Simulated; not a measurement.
EuMg2Bi2:

```
Bi Eu Mg
1.0
     4.77160    0.00000    0.00000
    -2.38580    4.13233    0.00000
     0.00000    0.00000    7.83650
Bi Eu Mg
2 1 2
Direct
  0.33333 0.66667 0.75008
  0.66667 0.33333 0.24992
  0.00000 0.00000 0.00000
  0.33333 0.66667 0.37240
  0.66667 0.33333 0.62760
```

Base run:

| Quantity | Value |
| --- | --- |
| Program | unnamed code |
| Functional | r2SCAN |
| Potentials or basis | built-in PAW |
| Cutoff | 500 eV (not typed: the program's choice for these potentials) |
| k mesh | 5 × 5 × 3 |
| Occupations | fermi-dirac, width 0.05 eV |
| Spin | collinear spin, ferromagnetic start |
| Starting moments | [0.0, 0.0, 7.0, 0.0, 0.0] μB |
| Hubbard terms | Eu f U = 8 eV |

Its results: band gap on the k mesh 0.88 eV, indirect (least direct gap 0.97 eV); pressure 0.9 GPa; net moment 7.00 μB per cell; site moments Bi -0.02; Eu +6.99; Mg -0.01 μB; largest force 0.034 eV/Å.

**Question.** The run is repeated on the same cell with these changes: hubbard terms from Eu f U = 8 eV to Eu f U = 5 eV. What comes out?

**Answer.** Band gap on the k mesh 0.83 eV, indirect (least direct gap 0.91 eV); pressure 0.8 GPa; net moment 7.00 μB per cell; site moments Bi -0.02; Eu +6.98; Mg -0.01 μB; largest force 0.022 eV/Å.

Caveats: the magnetic or orbital state may not be the lowest; odd divisions of the mesh miss points on the zone boundary, where band edges often lie, so the gap on the mesh can be too wide; spin-orbit coupling is left out, which as a rule narrows the gap of such compounds by several tenths of an eV; the PAW data sets come from PBE, with cores solved anew for the run's functional, which leaves a small shift of forces and pressure; the density of states is complete only up to the lowest level of the last band computed.

A k mesh can miss the band edges.

Run times: of two timed runs behind this (inputs of 5 atoms), the shorter took 34 s of wall time and the longer 37 s, on 2 threads of Arm Neoverse V2. Launch command: `dft run input.yaml --threads 2 --pin off --max-ram 5632MiB --backend cpu --events-out ev --progress --plain --runs-dir out`. The hosts were shared with other jobs. The program was a development build.
